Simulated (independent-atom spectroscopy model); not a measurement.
## Li₂EuGeS₄: electron-excited X-ray lines

Material: Li₂EuGeS₄, density 3.695 g/cm³ (from a cell in the Crystallography Open Database). Calculated thin-foil intensities (RBEB ionisation, xraylib yields and rates) for an ideal detector. Only a fixed set of main lines is modelled (Kα, Kβ; from Sc Lℓ, Lη, Lα, Lβ1-4,6,15, Lγ1-3; from Gd Mα and Mβ, which are rough), and Siegbahn partners within 80 eV are merged at their weighted mean. Lines under 0.5 % are left out.

Input settings:

```yaml
task: "edx"
elements: ["Li", "Eu", "Ge", "S"]
counts: [2, 1, 1, 4]
density: 3.695   # g/cm^3
beam_energy: 120.0   # keV
range_end: 20   # keV
```

Conditions: 120 keV beam, spectrum up to 20 keV.

```tsv
energy (keV)	assignment	relative intensity
1.037	Ge Lℓ	1.3
1.068	Ge Lη	0.51
1.188	Ge Lα1,2	27.5
1.219	Ge Lβ1	11.6
1.291	Ge Lβ3,4	1.5
2.307	S Kα1,2	100.0
2.464	S Kβ1,3	6.2
5.177	Eu Lℓ	0.99
5.843	Eu Lα1,2	24.2
6.438	Eu Lβ4	1.6
6.457	Eu Lβ1	10.7
6.571	Eu Lβ3	2.3
6.844	Eu Lβ2,15	4.1
7.484	Eu Lγ1	1.8
7.784	Eu Lγ2,3	0.94
9.876	Ge Kα1,2	20.6
10.980	Ge Kβ1,3	3.0
```

No peak is listed for Li: its lines are not excited, lie outside the range or fall under the cut.
